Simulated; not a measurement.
# SbAs: a single-point run

The task is a single-point run on SbAs. The structure is shown as the input types it.

Program: an electronic-structure code. Level of theory: density functional or hybrid calculation with the settings of its input, plane waves (as first typed). These are calculated values, not measurements.

3 further runs of the same task are left out: 1 for a known fault of the program, 2 that didn't finish.

### 1 The structure to begin with

The structure is trigonal, space group R-3m (No. 166). Conventional cell: a = 4.086 Å, b = 4.086 Å, c = 10.150 Å, α = 90.00°, β = 90.00°, γ = 120.00°. Sb (site symmetry -3m) is surrounded by 6 As at 2.90 Å. As (site symmetry -3m) has 6 Sb at 2.90 Å as nearest neighbours.

Structure file:

```
CELL_PARAMETERS angstrom
2.04309 1.17958 3.38331
-2.04309 1.17958 3.38331
0.00000 -2.35916 3.38331
ATOMIC_POSITIONS crystal
Sb 0.50000 0.50000 0.50000
As 0.00000 0.00000 0.00000
```

### 2 The run

Input file input.yaml:

```yaml
crystal:
  lattice:
    - [2.0430915069, 1.1795794315, 3.383310089]
    - [-2.0430915069, 1.1795794315, 3.383310089]
    - [0.0, -2.359158863, 3.383310089]
  atoms:
    - { symbol: Sb, position: [0.5, 0.5, 0.5] }
    - { symbol: As, position: [0.0, 0.0, 0.0] }
kpoints:
  mp_grid: { grid: [6, 6, 6] }
hamiltonian:
  xc: pbe
scf:
  occupations: { method: fermi_dirac, width: 0.02 }
  n_extra_bands: 4
  convergence: { dr2_threshold: 1.0e-20 }
  max_iter: 76
output:
  forces: true
  stress: true
  eigenvalues: true
```

Launch:

```console
$ dft run input.yaml --threads 4 --pin off --max-ram 3686MiB --backend cpu --events-out ev --progress --plain --runs-dir out
```

Q: Will this input give a usable result? If not, why, and what should change?

The run converged and reported no error. Convergence says nothing about whether the input makes sense.

In the input, scf.convergence.dr2_threshold is 1.0e-20. What could go wrong: threshold needlessly tight. Once met, so tight a threshold does no harm; it costs cycles.

Run again and compare: delete scf.convergence.dr2_threshold (the default then holds).

Cost: of two timed runs behind this (inputs of 2 atoms), the shorter took 0.8 s of wall time and the longer 1.1 s, on 4 threads (processor not recorded). Among them: PBE single point, 0.8 s. The program was a development build.
